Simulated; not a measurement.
The system is SnS.

```xyz
2
Lattice="0.0000 3.2651 3.2651 3.2651 0.0000 3.2651 3.2651 3.2651 0.0000" Properties=species:S:1:pos:R:3 pbc="T T T"
Sn    0.0000    0.0000    0.0000
S     1.6326    1.6326    1.6326
```

Measurements of this composition are mostly on another form, of space group No. 62.

```yaml
Program: an electronic-structure code
Task: relaxation of cell and atoms
Functional: PBEsol0
Potentials_or_basis: built-in PAW
Cutoff: "420 eV (not typed: the program's choice for these potentials)"
k_mesh: 4 × 4 × 4
Occupations: fermi-dirac, width 0.05 eV
Spin: no spin polarisation
```

At the start: volume 34.81 Å³/atom.

Problem. How do energy, volume and symmetry change on relaxing?

Solution. It ends after 5 steps and the volume is 33.03 Å³/atom (-5.1 %); space group F-43m (No. 216, to 0.05 Å).

The path:
| step | energy change (eV) | largest force (eV/Å) | volume (Å³) |
| --- | --- | --- | --- |
| 1 | 0.0000 | 0.0000 | 69.62 |
| 2 | -0.0204 | 0.0000 | 64.90 |
| 3 | -0.0229 | 0.0000 | 66.15 |
| 4 | -0.0229 | 0.0000 | 66.07 |
| 5 | -0.0224 | 0.0000 | 66.07 |

Final structure:
```yaml
crystal:
  lattice:
    - [0.00000, 3.20864, 3.20864]
    - [3.20864, 0.00000, 3.20864]
    - [3.20864, 3.20864, 0.00000]
  atoms:
    - { symbol: Sn, position: [0.00000, 0.00000, 0.00000] }
    - { symbol: S, position: [0.25000, 0.25000, 0.25000] }
```

Caveat: the plane-wave basis is chosen anew once the cell has moved, so the energies of steps on either side of that aren't comparable; the PAW data sets come from PBE, with cores solved anew for the run's functional, which leaves a small shift of forces and pressure.

Timing: the PBEsol0 cell relaxation behind this (2 atoms in its input) took 54 s of wall time on one NVIDIA H100 GPU, with 2 threads of AMD EPYC 7R13 (Zen 3). The host was shared, so the time is rough. The program was a development build.
